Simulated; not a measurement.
The system is TiPd.

```xyz
2
Lattice="3.1800 0.0000 0.0000 0.0000 3.1800 0.0000 0.0000 0.0000 3.1800" Properties=species:S:1:pos:R:3 pbc="T T T"
Pd    0.0000    0.0000    0.0000
Ti    1.5900    1.5900    1.5900
```

```yaml
Program: an electronic-structure code
Task: relaxation of cell and atoms
Functional: PBE
Dispersion: D4
Potentials_or_basis: built-in PAW
Cutoff: "420 eV (not typed: the program's choice for these potentials)"
k_mesh: 8 × 8 × 8
Occupations: fermi-dirac, width 0.05 eV
Spin: no spin polarisation
```

At the start: volume 16.08 Å³/atom.

**Question.** Where does the relaxation end?

**Answer.** It ends after 4 steps and the volume is 15.71 Å³/atom (-2.3 %); space group Pm-3m (No. 221, to 0.05 Å).

The path:
| step | energy change (eV) | largest force (eV/Å) | volume (Å³) |
| --- | --- | --- | --- |
| 1 | 0.0000 | 0.0000 | 32.16 |
| 2 | -0.0085 | 0.0000 | 31.45 |
| 3 | -0.0085 | 0.0000 | 31.42 |
| 4 | -0.0083 | 0.0000 | 31.42 |

Final structure:
```xyz
2
Lattice="3.1554 0.0000 0.0000 0.0000 3.1554 0.0000 0.0000 0.0000 3.1554" Properties=species:S:1:pos:R:3 pbc="T T T"
Pd    0.0000    0.0000    0.0000
Ti    1.5777    1.5777    1.5777
```

Caveat: the plane-wave basis is chosen anew once the cell has moved, so the energies of steps on either side of that aren't comparable; pairwise dispersion overbinds metals, which lowers pressure and volume.

The PBE+D4 cell relaxation behind this (2 atoms in its input) took 1.4 s of wall time on 2 threads of AMD EPYC 9R45 (Zen 5), with a peak memory of 0.38 GiB. Launch command: `dft run input.yaml --threads 2 --pin off --max-ram 5632MiB --backend cpu --events-out ev --progress --plain --runs-dir out`. The host was shared, and the program was a development build.
